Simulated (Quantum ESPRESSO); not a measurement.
## Fitting the LDA energy curve of Au2Bi

Space group Fd-3m:1 (No. 227). a = 7.942 Å, b = 7.942 Å, c = 7.942 Å, α = 90.00°, β = 90.00°, γ = 90.00°
```csv
atom,site,symmetry,x,y,z
Bi,8a,-43m,0.2500,0.2500,0.2500
Au,16d,.-3m,0.3750,0.6250,0.3750
```

The cell was scaled at fixed shape and fractions and run with Quantum ESPRESSO, PseudoDojo 0.4.1 SR LDA standard, cutoff 952 eV; LDA, k mesh 6 × 6 × 6 on the cell of 6 atoms, fermi-dirac occupations of 0.05 eV, no spin polarisation, no spin-orbit coupling. Energies are those that the program minimises, any entropy of the smearing included. For a metal such a mesh isn't converged to the digits shown.

```csv
V (Å³/atom),energy over the lowest row (meV/atom)
19.6203,12.01
20.0378,2.03
20.4552,0.00
20.8727,?
21.2901,16.08
21.7076,32.57
22.1251,53.78
```

Problem. Fit the third-order Birch-Murnaghan form, give V0, B0 and B′, and predict the energy left open.

Solution. With y = (V0/V)^(2/3), E = E0 + (9 V0 B0/16) [(y - 1)³ B′ + (y - 1)² (6 - 4y)]. Least squares through the rows shown give V0 = 20.3595 Å³/atom, E0 = -0.18 meV, B0 = 134.6 GPa (1 eV/Å³ = 160.218 GPa) and B′ = 5.34, with a largest miss of 0.01 meV. At V = 20.8727 the form with these constants gives 4.98 meV; the run gave 4.97 meV an atom.

The LDA equation of state behind this (6 atoms in its input) took 7.9 min on 2 MPI ranks of Arm Neoverse V2. Command: `OMP_NUM_THREADS=1 mpirun -n 2 pw.x -nk 2 -in pw.in > pw.out`. The host was shared, so the time is rough. The version of Quantum ESPRESSO was 7.5.
